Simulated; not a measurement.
Runs of the program on HgTe. The structure is cubic, space group Fm-3m (No. 225). The conventional cell has a = 6.360 Å, b = 6.360 Å, c = 6.360 Å, α = 90.00°, β = 90.00°, γ = 90.00°. Hg (site symmetry m-3m) is surrounded by 6 Te at 3.18 Å. Around Te (site symmetry m-3m) lie 6 Hg at 3.18 Å. Measurements of this composition are mostly on another form, of space group No. 216.

```csv
task,level,cell,smearing,gap on the mesh (eV),pressure (GPa),relaxed volume (Å³/atom)
relaxation of cell and atoms,PBEsol+D3(BJ),relaxed,fermi-dirac 0.05 eV,none,0.0,25.88
relaxation of cell and atoms,RPBE+D4,relaxed,fermi-dirac 0.05 eV,none,0.0,(a)
single point,PBE,as given,gaussian 0.028 eV,none,-3.8,-
relaxation of cell and atoms,PBE+D3(BJ),relaxed,fermi-dirac 0.05 eV,none,0.0,27.47
single point,PBE,as given,gaussian 0.026 eV,none,-3.8,-
```

Alike in all rows: potentials or basis built-in PAW; no spin polarisation; k mesh 7 × 7 × 7; cutoff (eV) 420.

Q: Fill in the values left out.

A: (a) 27.10.

Caveats: the plane-wave basis is chosen anew once the cell has moved, so the energies of steps on either side of that aren't comparable (some runs); pairwise dispersion overbinds metals, which lowers pressure and volume (some runs); the volume moved by over 15 % (some runs); the PAW data sets come from PBE, with cores solved anew for the run's functional, which leaves a small shift of forces and pressure (some runs); the volume moved by -20 % from the deposited cell, more than functionals usually miss (some runs); the volume moved by -16 % from the deposited cell, more than functionals usually miss (some runs); the volume moved by -15 % from the deposited cell, more than functionals usually miss (some runs).

A k mesh can miss the band edges, and the runs leave out spin-orbit coupling on Hg, Te.

A gap of «none» marks a metal or a gap under the smearing width.

Wall time of the runs with 2 atoms in the input: PBE single point (2 runs), 0.81 to 0.84 s each; PBE+D3(BJ) cell relaxation, 4.1 s; RPBE+D4 cell relaxation, 4.3 s; PBEsol+D3(BJ) cell relaxation, 5.6 s. They ran on 2 threads of Arm Neoverse V2. Launch command: `dft run input.yaml --threads 2 --pin off --max-ram 5632MiB --backend cpu --events-out ev --progress --plain --runs-dir out`. This isn't a like-for-like benchmark. The hosts were shared, and the program was a development build.
